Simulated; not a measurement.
## TaRu: the effect of functional

Crystal: TaRu.

```
Ta Ru
1.0
     3.07322    0.00000    0.00000
     0.00000    3.07322    0.00000
     0.00000    0.00000    3.41144
Ta Ru
1 1
Direct
  0.50000 0.50000 0.50000
  0.00000 0.00000 0.00000
```

The cell isn't the ideal one: volume scaled by 1.02.

Alike in all runs:

* Program: an electronic-structure code
* Task: single point
* Potentials or basis: built-in PAW
* k mesh: 9 × 9 × 8
* Occupations: fermi-dirac, width 0.05 eV
* Spin: no spin polarisation

Task: One run gave: pressure -15.1 GPa. Which functional did it use?
A. PBEsol
B. LDA
C. r2SCAN

Result: B.

```csv
functional,cutoff,pressure (GPa)
LDA,420 eV (not typed: the program's choice for these potentials),-15.1
PBEsol,420 eV (not typed: the program's choice for these potentials),-9.8
r2SCAN,500 eV (not typed: the program's choice for these potentials),-6.2
```

Caveats: the PAW data sets come from PBE, with cores solved anew for the run's functional, which leaves a small shift of forces and pressure.

Wall times with 2 atoms in the input: PBEsol single point, 8.4 s; LDA single point, 8.8 s; r2SCAN single point, 20 s. They ran on 2 threads of Intel Xeon at 2.5 GHz (Skylake/Cascade Lake). Each time covers all that its run computed. The hosts were shared with other jobs. The program was a development build.
